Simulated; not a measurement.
Crystal: CoCl2.

```
CELL_PARAMETERS angstrom
2.92315 -1.78261 0.00000
2.92315 1.78261 0.00000
-0.03467 0.00000 5.85152
ATOMIC_POSITIONS crystal
Co 0.00000 0.00000 0.00000
Cl 0.32144 0.32144 0.22126
Cl 0.67856 0.67856 0.77874
```

The cell comes from a database or a generator and needn't be the stable form of this composition.

Base run:

```yaml
Program: an electronic-structure code
Functional: PBE
Potentials_or_basis: built-in PAW
Cutoff: "420 eV (not typed: the program's choice for these potentials)"
k_mesh: 7 × 7 × 4
Occupations: fermi-dirac, width 0.05 eV
Spin: collinear spin, ferromagnetic start
Starting_moments: "[2.5, 0.0, 0.0] μB"
Fixed_moment: 2.5 μB
```

Its results: pressure 3.1 GPa; site moments Co +2.11; Cl +0.12 μB; largest force 0.399 eV/Å.

Question: The run is repeated on the same cell with these changes: fixed moment from 2.5 μB to 3 μB; moments at the start from [2.5, 0.0, 0.0] to [3.0, 0.0, 0.0]. What comes out?

Answer: Pressure 5.1 GPa; site moments Co +2.44; Cl +0.18 μB; largest force 0.722 eV/Å.

Caveats: this functional lacks dispersion, which binds the layers, so the pressure and a relaxed spacing across them are unreliable; the total moment is fixed, so each spin has its own Fermi level; a cell with one magnetic atom can't hold antiferromagnetic order, which such compounds often take; the thresholds are loose for stress.

Timing: of two timed runs behind this (PBE single point; inputs of 3 atoms), the shorter took 3.4 s of wall time and the longer 3.8 s, on 2 threads of Intel Xeon 6975P-C (Granite Rapids). Launch command: `dft run input.yaml --threads 2 --pin off --max-ram 5632MiB --backend cpu --events-out ev --progress --plain --runs-dir out`. The hosts were shared, and the program was a development build.
